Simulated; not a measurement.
Input and command of a calculation (plane waves; scalar-relativistic PAW potentials unless the input names others):

```yaml
crystal:
  lattice:
    - [13.6, 0.0, 0.0]
    - [0.0, 12.5, 0.0]
    - [0.0, 0.0, 8.400365375]
  atoms:
    - { symbol: Hf, position: [0.6382859194, 0.5, 0.0058264658] }
    - { symbol: Hf, position: [0.3312028349, 0.5, 0.6268603406] }
    - { symbol: "N", position: [0.4366054123, 0.5, 0.7906452808] }
    - { symbol: Hf, position: [0.4534872929, 0.5, 0.3264683549] }
    - { symbol: "N", position: [0.3760898186, 0.5, 0.1186574607] }
    - { symbol: "N", position: [0.5973449281, 0.5, 0.5024365473] }
    - { symbol: Hf, position: [0.4568858323, 0.3854976186, 0.996111453] }
    - { symbol: Hf, position: [0.6560966514, 0.3769794514, 0.3482454522] }
    - { symbol: Hf, position: [0.5312974929, 0.6211247224, 0.6440747173] }
    - { symbol: "N", position: [0.5496822804, 0.3805789214, 0.1983197204] }
    - { symbol: "N", position: [0.3993864725, 0.6121445414, 0.5074194426] }
    - { symbol: "N", position: [0.5925307332, 0.6274762364, 0.8703819894] }
    - { symbol: Hf, position: [0.4568858323, 0.6145023814, 0.996111453] }
    - { symbol: Hf, position: [0.6560966514, 0.6230205486, 0.3482454522] }
    - { symbol: Hf, position: [0.5312974929, 0.3788752776, 0.6440747173] }
    - { symbol: "N", position: [0.5496822804, 0.6194210786, 0.1983197204] }
    - { symbol: "N", position: [0.3993864725, 0.3878554586, 0.5074194426] }
    - { symbol: "N", position: [0.5925307332, 0.3725237636, 0.8703819894] }
basis:
  ecutwfc: 420
kpoints:
  mp_grid: { grid: [1, 1, 1] }
hamiltonian:
  xc: pbe
scf:
  occupations: { method: gaussian, width: 0.05 }
  max_iter: 100
output:
  forces: true
  eigenvalues: true
  stress: true
```

```bash
dft run input.yaml --threads 4 --pin off --max-ram 11264MiB --backend cpu --events-out ev --progress --plain --runs-dir out
```

Abridged log:
```
Pseudopotentials: kind: paw
Pseudopotential: Hf, paw, valence charge 26, recommended cutoff 420 eV (normal)
Pseudopotential: N, paw, valence charge 5, recommended cutoff 420 eV (normal)
Functional definition: PBE
Crystal: 18 atoms, lattice volume = 1428.062 Å³
Basis set: ecut = 420 eV, 27857 PW (Γ), exchange–correlation on 192×180×120 points (8 copies of the dense FFT grid, shifted against one another)
Bands: 168, of which v1, the nominal top of the filled ones, is band 140 counted from 1 (139 counted from 0)
Symmetry: 2 space group operations
Space group: Pm (ITA 6), of the structure as read, at distance tolerance 1.1e-4 Å
k-points: 1
Initial density: superposition of atomic densities (neutral atoms: chi_scale 0, normalization atom), corrected by the library's trained network
Initial wavefunctions: pseudopotential atomic-orbital guess
Functional: x = pbe(κ = 0.804, μ = 0.21951497), c = pbe(β = 0.06672455)
SCF iter   1: F=—  HF=-144955.551340 eV  |F-HF|=—  |Δ(HF+E_count)|=         —  Δρ=5.03e-3  dr2=7.56e-1  ethr=1.77e-3  ⟨swp⟩=9.0  Hψ=657  notcnv=0  defer=9
SCF iter   2: F=—  HF=-144955.489646 eV  |F-HF|=—  |Δ(HF+E_count)|=   6.17e-2  Δρ=3.60e-3  dr2=2.41e-1  ethr=2.71e-4  ⟨swp⟩=3.0  Hψ=347  notcnv=0  defer=20
SCF iter   3: F=—  HF=-144955.488394 eV  |F-HF|=—  |Δ(HF+E_count)|=   1.25e-3  Δρ=1.76e-3  dr2=1.60e-1  ethr=8.65e-5  ⟨swp⟩=3.0  Hψ=292  notcnv=0  defer=14
automatic band count: iteration 3 solves 162 bands in place of 168: the levels show a gap, and the empty bands left out lie too high to hold charge; the band table lists the bands solved (type scf.n_extra_bands for more)
SCF iter   4: F=—  HF=-144955.476926 eV  |F-HF|=—  |Δ(HF+E_count)|=   1.15e-2  Δρ=9.60e-4  dr2=6.21e-2  ethr=5.72e-5  ⟨swp⟩=2.0  Hψ=181  notcnv=0  defer=14
SCF iter   5: F=—  HF=-144955.475325 eV  |F-HF|=—  |Δ(HF+E_count)|=   1.60e-3  Δρ=6.99e-4  dr2=4.51e-2  ethr=2.23e-5  ⟨swp⟩=2.0  Hψ=233  notcnv=0  defer=14
SCF iter   6: F=—  HF=-144955.471927 eV  |F-HF|=—  |Δ(HF+E_count)|=   3.40e-3  Δρ=4.48e-4  dr2=1.63e-2  ethr=1.62e-5  ⟨swp⟩=2.0  Hψ=188  notcnv=0  defer=14
SCF iter   7: F=—  HF=-144955.471633 eV  |F-HF|=—  |Δ(HF+E_count)|=   2.94e-4  Δρ=3.05e-4  dr2=8.74e-3  ethr=5.83e-6  ⟨swp⟩=2.0  Hψ=241  notcnv=0  defer=14
SCF iter   8: F=—  HF=-144955.471069 eV  |F-HF|=—  |Δ(HF+E_count)|=   5.64e-4  Δρ=1.87e-4  dr2=2.18e-3  ethr=3.13e-6  ⟨swp⟩=2.0  Hψ=167  notcnv=0  defer=14
   ...
SCF iter  14: F=—  HF=-144955.471814 eV  |F-HF|=—  |Δ(HF+E_count)|=   7.48e-7  Δρ=1.22e-5  dr2=6.22e-6  ethr=4.29e-9  ⟨swp⟩=2.0  Hψ=215  notcnv=0  defer=14
SCF iter  15: F=—  HF=-144955.471815 eV  |F-HF|=—  |Δ(HF+E_count)|=   7.05e-7  Δρ=9.39e-6  dr2=3.84e-6  ethr=2.23e-9  ⟨swp⟩=2.0  Hψ=218  notcnv=0  defer=14
SCF iter  16: F=—  HF=-144955.471815 eV  |F-HF|=—  |Δ(HF+E_count)|=   1.18e-7  Δρ=6.87e-6  dr2=1.69e-6  ethr=1.38e-9  ⟨swp⟩=2.0  Hψ=228  notcnv=0  defer=14
SCF iter  17: F=—  HF=-144955.471815 eV  |F-HF|=—  |Δ(HF+E_count)|=   1.30e-7  Δρ=4.56e-6  dr2=9.38e-7  ethr=6.07e-10  ⟨swp⟩=2.0  Hψ=230  notcnv=0  defer=14
SCF iter  18: F=—  HF=-144955.471816 eV  |F-HF|=—  |Δ(HF+E_count)|=   9.31e-8  Δρ=3.19e-6  dr2=4.36e-7  ethr=3.36e-10  ⟨swp⟩=2.0  Hψ=180  notcnv=0  defer=14
SCF iter  19: F=—  HF=-144955.471816 eV  |F-HF|=—  |Δ(HF+E_count)|=   3.67e-8  Δρ=2.36e-6  dr2=3.23e-7  ethr=1.56e-10  ⟨swp⟩=3.0  Hψ=240  notcnv=0  defer=14
SCF iter  20: F=—  HF=-144955.471816 eV  |F-HF|=—  |Δ(HF+E_count)|=   3.45e-8  Δρ=1.61e-6  dr2=1.28e-7  ethr=1.16e-10  ⟨swp⟩=2.0  Hψ=235  notcnv=0  defer=14
SCF iter  21: F=-144955.471815 eV  HF=-144955.471816 eV  |F-HF|=3.46e-8  |Δ(HF+E_count)|=   6.58e-9  Δρ=1.14e-6  dr2=7.67e-8  ethr=3.58e-11  ⟨swp⟩=17.0  Hψ=692  notcnv=0
SCF 1 converged in 21 iterations: F = -144955.471815 eV  dr2 = 7.67e-8
SCF converged after 21 iterations
Free energy (F): -144955.471815 eV
Harris-Foulkes:  -144955.471816 eV  (|F-HF|=3.46e-8)
Internal energy: -144955.443606 eV  (E = F + TS)
E sigma→0 (E₀):  -144955.457711 eV
Entropy (-TS):   -0.028210 eV (-1.567 meV/atom)
Fermi energy:    0.871075 eV
--- Forces (eV/Å), atoms counted from 1 ---
  atom   1  Hf     0.24411813     0.00000000     0.20787874
  atom   2  Hf     0.04998160     0.00000000     0.08090079
  atom   3  N     -0.07176396     0.00000000     0.04350779
  atom   4  Hf    -0.21309087     0.00000000    -0.05156696
  atom   5  N      0.17843007     0.00000000     0.01064669
  atom   6  N      0.12132927     0.00000000     0.08317463
  atom   7  Hf    -0.04558281     0.05457127     0.04665217
  atom   8  Hf    -0.22545605    -0.06771020    -0.19562990
  atom   9  Hf     0.02601249    -0.00186715     0.16048539
  atom  10  N      0.11605350     0.07276521     0.01052117
  atom  11  N      0.12586528     0.00980109    -0.00548546
  atom  12  N     -0.15142087    -0.00894642    -0.20384753
  atom  13  Hf    -0.04558281    -0.05457127     0.04665217
  atom  14  Hf    -0.22545605     0.06771020    -0.19562990
  atom  15  Hf     0.02601249     0.00186715     0.16048539
  atom  16  N      0.11605350    -0.07276521     0.01052117
  atom  17  N      0.12586528    -0.00980109    -0.00548546
  atom  18  N     -0.15142087     0.00894642    -0.20384753
--- Stress (GPa, compression-positive) ---
       -0.110424       0.000000      -0.104923
        0.000000      -0.021362       0.000000
       -0.104923       0.000000       0.048445
  P = ⅓ Tr σ = -0.0278 GPa (-0.278 kbar)
```

Question: What is wrong with this input?

Answer: The fault is one k-point for a small cell (kpoints.mp_grid.grid: [1, 1, 7] → [1, 1, 1], the first being the value of the sound run). Setting it back cures it. The run converged all the same, with an energy at zero smearing 5.41 meV/atom below the reference's, pressure -0.03 GPa (averaged over a cell that holds vacuum), largest force 0.321 eV/Å, no gap on the mesh, so convergence alone doesn't show that an input is right. A reference run on usual settings, whose relaxation ended at this geometry, converged, and the end of its own relaxation has pressure 0.00 GPa (averaged over a cell that holds vacuum), largest force 0.005 eV/Å, no gap on the mesh.

It took 10 s on 4 threads of Intel(R) Xeon(R) Platinum 8259CL CPU @ 2.50GHz (Skylake/Cascade Lake), on a shared host, peak memory 1.2 GiB.